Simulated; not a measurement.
MnAu: the effect of Hubbard term

The system is MnAu.

```
Au Mn
1.0
     3.18872    0.00000    0.00000
     0.00000    3.18872    0.00000
     0.00000    0.00000    3.30986
Au Mn
1 1
Direct
  0.00000 0.00000 0.00000
  0.50000 0.50000 0.50000
```

The cell comes from a database or a generator and needn't be the stable form of this composition.

Alike in all runs:

- Program: an electronic-structure code
- Task: single point
- Functional: r2SCAN
- Potentials or basis: all-electron LAPW, scalar-relativistic
- Cutoff: 248 eV (chosen from the basis error)
- Basis error allowed: 0.001 eV/atom
- k mesh: 6 × 6 × 6
- Occupations: fermi-dirac, width 0.05 eV
- Spin: collinear spin, ferromagnetic start
- Starting moments: [0.0, 4.0] μB

```tsv
Hubbard term	pressure (GPa)	moment (μB)
none	-1.3	4.40
Au d U = 2 eV, Mn d U = 2 eV	3.7	4.57
Au d U = 3 eV, Mn d U = 3 eV	?	?
Au d U = 4 eV, Mn d U = 4 eV	7.5	4.68
Au d U = 5 eV, Mn d U = 5 eV	9.6	4.73
Au d U = 6 eV, Mn d U = 6 eV	12.0	4.81
Au d U = 8 eV, Mn d U = 8 eV	15.0	4.91
```

What does the run with Hubbard term Au d U = 3 eV, Mn d U = 3 eV give?

Pressure 5.7 GPa; moment 4.64 μB.

Worked out: A parabola through the other rows of the pressure, of slope 2.15 GPa per eV there, gives 5.7 GPa, against the run's 5.7. A parabola through the other rows of the moment, of slope 0.066 μB per eV there, gives 4.62 μB, against the run's 4.64.

Caveats: the k mesh is thin for a metal, which can move the energy by tens of meV per atom; the magnetic state may not be the lowest (some runs); U is the effective U less J, on atomic orbitals that reach past the spheres (some runs); the U is typed as a test and isn't derived for this compound (some runs).

Wall times with 2 atoms in the input: r2SCAN+U single point (6 runs), 30 to 37 s each; r2SCAN single point, 31 s. They ran on 2 threads of Arm Neoverse V2. Launch command: `dft run input.yaml --threads 2 --pin off --max-ram 6144MiB --backend cpu --events-out ev --progress --plain --runs-dir out`. The times give a sense of scale, and aren't a controlled comparison. The hosts were shared, and the program was a development build.
